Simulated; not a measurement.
**Charge transition levels of the N on the Te site in CdTe, term by term**

The calculation used DFT PBE, scalar-relativistic, plane waves, PAW. (420 eV cutoff, 2×2×2 k-mesh, shifted by half a step, Gaussian smearing of 0.01 eV, collinear spin in charge 0 alone)

Host crystal, relaxed:

```
Cd Te
1.0
     0.00000    3.30963    3.30963
     3.30963    0.00000    3.30963
     3.30963    3.30963    0.00000
Cd Te
1 1
Direct
  0.00000 0.00000 0.00000
  0.75000 0.75000 0.75000
```

The N on the Te site was set at (0.750, 0.750, 0.750) of the host cell, in a supercell of 32 sites (1160 Å³), relaxed at fixed cell in each charge q, from a start with the atoms near it displaced at random. In charges 0, -1 some atom moved by up to 0.7 Å, so the relaxed defect can differ in kind from the start: near the site, 4 Cd at 2.87 Å became 3 Cd at 2.21 Å (charge 0); 4 Cd at 2.23 Å (charge -1). The host's Kohn–Sham gap is 0.58 eV and its static dielectric constant 12.6 (mean). For each charge: the supercell's free energy over the neutral one with q electrons exchanged at the valence band top, F(q) − F(0) + qE_v; the image-charge term; and the term that aligns the potential far from the defect with the host's.

Spin-orbit coupling is left out, which matters for the bands and energies of heavy elements.

```
 q F(q) − F(0) + qE_v (eV) image charge (eV) alignment (eV)
 0                    0.000              0.000           0.000
-1                   -0.786              0.157           0.218
```

Task: Add the terms and find the levels between neighbouring charges, ε(q/q′) = [A(q′) − A(q)]/(q − q′), with and without the two corrections.

Result: A(q): 0.000 eV for 0, -0.411 eV for -1.
| level | corrected (eV over E_v) | uncorrected (eV) |
| --- | --- | --- |
| (0/-1) | -0.41 | -0.79 |

As a check, a point charge in a simple cubic cell of this volume has q²αe²/(2εL) = 0.154 q² eV (e² = 14.40 eV Å, α = 2.837, L = 10.51 Å); the shape of the real cell can change it somewhat. The term grows as q², so it pushes donor levels down and acceptor levels up. The program doubts the alignment for q = -1, so levels beside it are uncertain by about that term.

Task: Which of these charges is lowest with the Fermi level at the valence band top, at mid-gap and at the conduction band bottom?

Result: The line A(q) + qE_F that lies lowest gives the charge: -1 at E_F = 0.00 eV, -1 at E_F = 0.29 eV, -1 at E_F = 0.58 eV. (0/-1) falls outside this Kohn–Sham gap, so the change of charge isn't reached within it; the real gap is usually wider and may hold a localised level, while a level that comes from a carrier in the host's bands only marks the band edge and moves with it. Charges beyond those computed could lie lower near the band edges.

Task: The neutral defect forms at 4.08 eV with atoms taken from and returned to the elements. What are the formation energies at those three Fermi levels, and what share of sites would hold the defect at 1200 K with E_F at mid-gap, if the host still stood at that temperature?

Result: E_f = E_f(0) + A(q) + qE_F = 3.67, 3.38, 3.08 eV. In the dilute limit the share is exp(−E_f/k_BT) = exp(−3.376/0.1034) = 6.7×10⁻¹⁵, leaving out degeneracy and vibrational entropy. Both elements stand at their elemental potentials, a limit that the host or competing compounds often put out of reach. The small cell and the narrow Kohn–Sham gap leave errors of tenths of an eV or more, which change the share by orders of magnitude.

Cost: 3 runs of about 2.2 core-hours in all, on Intel Xeon Processor @ 2.70GHz (shared hosts).